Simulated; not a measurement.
## Si with Sb replacing Si: gradients before and after relaxing the atoms

Start: a supercell of Si (space group P6_3/mmc) built from a COD entry, with all atoms left at the host's positions.

```cif
data_structure
_symmetry_space_group_name_H-M 'P 1'
_symmetry_Int_Tables_number 1
_cell_length_a 11.3844
_cell_length_b 7.5896
_cell_length_c 12.7099
_cell_angle_alpha 90.000
_cell_angle_beta 90.000
_cell_angle_gamma 120.000
_cell_volume 951.05
loop_
_atom_site_label
_atom_site_type_symbol
_atom_site_fract_x
_atom_site_fract_y
_atom_site_fract_z
_atom_site_occupancy
Sb1 Sb 0.00000 0.00000 0.40620 1
Si2 Si 0.00000 0.50000 0.40620 1
Si3 Si 0.33333 0.00000 0.40620 1
Si4 Si 0.33333 0.50000 0.40620 1
Si5 Si 0.66667 0.00000 0.40620 1
Si6 Si 0.66667 0.50000 0.40620 1
Si7 Si 0.00000 0.00000 0.90620 1
Si8 Si 0.00000 0.50000 0.90620 1
Si9 Si 0.33333 0.00000 0.90620 1
Si10 Si 0.33333 0.50000 0.90620 1
Si11 Si 0.66667 0.00000 0.90620 1
Si12 Si 0.66667 0.50000 0.90620 1
Si13 Si 0.00000 0.00000 0.09380 1
Si14 Si 0.00000 0.50000 0.09380 1
Si15 Si 0.33333 0.00000 0.09380 1
Si16 Si 0.33333 0.50000 0.09380 1
Si17 Si 0.66667 0.00000 0.09380 1
Si18 Si 0.66667 0.50000 0.09380 1
Si19 Si 0.00000 0.00000 0.59380 1
Si20 Si 0.00000 0.50000 0.59380 1
Si21 Si 0.33333 0.00000 0.59380 1
Si22 Si 0.33333 0.50000 0.59380 1
Si23 Si 0.66667 0.00000 0.59380 1
Si24 Si 0.66667 0.50000 0.59380 1
Si25 Si 0.11111 0.33333 0.34370 1
Si26 Si 0.11111 0.83333 0.34370 1
Si27 Si 0.44444 0.33333 0.34370 1
Si28 Si 0.44444 0.83333 0.34370 1
Si29 Si 0.77778 0.33333 0.34370 1
Si30 Si 0.77778 0.83333 0.34370 1
Si31 Si 0.22222 0.16667 0.84370 1
Si32 Si 0.22222 0.66667 0.84370 1
Si33 Si 0.55556 0.16667 0.84370 1
Si34 Si 0.55556 0.66667 0.84370 1
Si35 Si 0.88889 0.16667 0.84370 1
Si36 Si 0.88889 0.66667 0.84370 1
Si37 Si 0.11111 0.33333 0.15630 1
Si38 Si 0.11111 0.83333 0.15630 1
Si39 Si 0.44444 0.33333 0.15630 1
Si40 Si 0.44444 0.83333 0.15630 1
Si41 Si 0.77778 0.33333 0.15630 1
Si42 Si 0.77778 0.83333 0.15630 1
Si43 Si 0.22222 0.16667 0.65630 1
Si44 Si 0.22222 0.66667 0.65630 1
Si45 Si 0.55556 0.16667 0.65630 1
Si46 Si 0.55556 0.66667 0.65630 1
Si47 Si 0.88889 0.16667 0.65630 1
Si48 Si 0.88889 0.66667 0.65630 1
```

Sites (sets of like atoms) are named by element and the number of their first atom in this list.

Level of theory: DFT, PBE, plane waves and PAW, scalar-relativistic, 420 eV cutoff, Γ-centred 2×3×2 k-points, Fermi–Dirac smearing 0.01 eV, cell charge +1.

The largest force at the start is 3.4 eV/Å. Relaxing the ions at fixed cell moves them by 0.209 Å at most (atom 19, Si) and 0.064 Å rms.

```tsv
site	atom	moved (Å)	first shell before	first shell after	V_zz before (10²¹ V/m²)	η before
Sb	1	0.038	4 Si at 2.33–2.38 Å	4 Si at 2.53–2.56 Å	3.44	0.40
Si5	5	0.041	4 Si at 2.33–2.38 Å	4 Si at 2.32–2.35 Å	0.59	1.00
Si14	14	0.038	4 Si at 2.33–2.38 Å	4 Si at 2.33–2.34 Å	0.83	0.42
Si19	19	0.209	3 Si at 2.33 Å, 1 Sb at 2.38 Å	3 Si at 2.32 Å, 1 Sb at 2.56 Å	3.22	0.03
Si20	20	0.015	4 Si at 2.33–2.38 Å	4 Si at 2.33–2.35 Å	1.23	0.20
Si24	24	0.018	4 Si at 2.33–2.38 Å	4 Si at 2.33–2.35 Å	1.12	0.23
Si25	25	0.187	3 Si at 2.33–2.38 Å, 1 Sb at 2.33 Å	3 Si at 2.32–2.36 Å, 1 Sb at 2.53 Å	1.93	0.41
Si26	26	0.183	1 Sb at 2.33 Å, 3 Si at 2.33–2.38 Å	3 Si at 2.32–2.36 Å, 1 Sb at 2.53 Å	1.89	0.36
Si28	28	0.022	4 Si at 2.33–2.38 Å	4 Si at 2.32–2.37 Å	0.36	0.23
Si30	30	0.202	3 Si at 2.33–2.38 Å, 1 Sb at 2.33 Å	3 Si at 2.32–2.36 Å, 1 Sb at 2.54 Å	1.99	0.40
```

Q: How do the gradients change?

A: 

```csv
site,atom,V_zz after,η after,change of V_zz
Sb,1,2.93,0.20,-0.51
Si5,5,-0.59,0.81,–
Si14,14,0.33,0.41,-0.50
Si19,19,5.31,0.01,+2.09
Si20,20,1.00,0.60,-0.23
Si24,24,0.81,0.56,-0.31
Si25,25,3.95,0.17,+2.02
Si26,26,3.97,0.19,+2.08
Si28,28,0.62,0.46,+0.26
Si30,30,4.19,0.17,+2.20
```

The largest change of V_zz along a kept axis is on Si30, from 1.99 to 4.19. In per cent, |V_zz| changes by -15 on Sb, -60 to +111 on Si (all sites that start above 0.5, bar those whose gradient vanishes or changes sign or whose main axis turns by over 40°). Where |V_zz| stays above 0.1 and the axes keep their order, η moves most on Si20, from 0.20 to 0.60. On Sb, Si28 V_xx and V_yy change places (or their axes turn by over 50°), so the two values of η hide a larger change. On Si5 the largest principal value lies along another axis in the second run, so the two V_zz can't be compared directly. The table leaves out 38 of the 48 sites, with |V_zz| up to 1.72; their tensors move by 0.54 at most along any direction. The statements above cover all sites. The host's own positions weren't relaxed first, so part of the change far from the defect can be the host's relaxation.

The defect repeats with the cell of 48 atoms, so it feels its images: sites between two images don't show the values beside a lone defect, and zeros or small values of η there can come from the images' arrangement. Si carries a gradient in the pure host already, so the values there aren't the defect's effect alone. A uniform background compensates the cell's charge. Without spin–orbit coupling (the program notes it for Sb) the gradients can shift by some per cent, and by up to a factor of two, as the program warns. With these PAW files V_zz is typically within 2 to 3 % of all-electron values, but misses above 10 % occur on Sb.
Before: With a gap of 0.5 eV on this mesh, small gradients can still move by 0.1 × 10²¹ V/m² or more as the k-mesh gets denser. The cell keeps the host's lattice, where the PBE pressure is 5 GPa (in a charged cell this depends on the convention for the mean potential). The neighbours have not yet relaxed around the defect (largest force 3.4 eV/Å), so the values at and beside it are those of a strained start, not of the defect in a real crystal.
After: With a gap of 0.4 eV on this mesh, small gradients can still move by 0.1 × 10²¹ V/m² or more as the k-mesh gets denser.

Of two timed runs behind this (inputs of 48 atoms), the shorter took 97 s of wall time and the longer 3.6 min, on one thread of Intel Xeon 6975P-C (Granite Rapids). Launch command: `dft run input.yaml --threads 1 --pin off --max-ram 3072MiB --backend cpu --events-out ev --progress --plain --runs-dir out`. The machines were shared, and the program was a development build.
